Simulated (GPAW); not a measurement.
The system is TiH.

```
Ti H
1.0
    -0.01347    2.09237    2.12140
     2.07482   -0.08956    2.19748
     1.94691    2.04054    0.03836
Ti H
1 1
Direct
  0.99533 0.00136 0.00378
  0.50467 0.49864 0.49622
```

The cell comes from a database or a generator and needn't be the stable form of this composition.

The cell isn't the ideal one: cell sheared at random, sigma 0.03, atoms nudged by 0.01 Å.

Base run:

```yaml
Program: GPAW 26.7.0
Functional: rSCAN
Dispersion: D3(BJ)
Potentials_or_basis: GPAW PAW data sets (gpaw-data 1.2.1)
Cutoff: 600 eV
Basis: pw
k_mesh: 11 × 10 × 11
Occupations: fermi-dirac, width 0.05 eV
Spin: no spin polarisation
```

Its results: band gap on the k mesh none (metal or under the smearing width); pressure -4.7 GPa; largest force 0.111 eV/Å.

Question: The run is repeated on the same cell with these changes: functional from rSCAN to PBE; dispersion from D3(BJ) to none. What comes out?

Answer: Band gap on the k mesh none (metal or under the smearing width); pressure 1.3 GPa; largest force 0.107 eV/Å.

Several settings changed at once, so the effect can't be laid on one alone.

Caveats: the PAW data sets were made with another functional, which shifts forces and pressure a little (some runs); pairwise dispersion overbinds metals, which lowers pressure and volume (some runs).

Wall times with 2 atoms in the input: PBE single point, 98 s; rSCAN+D3(BJ) single point, 5.4 min. They ran on one thread of AMD EPYC 7B13 (Zen 3). Each time covers all that its run computed. The hosts were shared, so the times are rough.
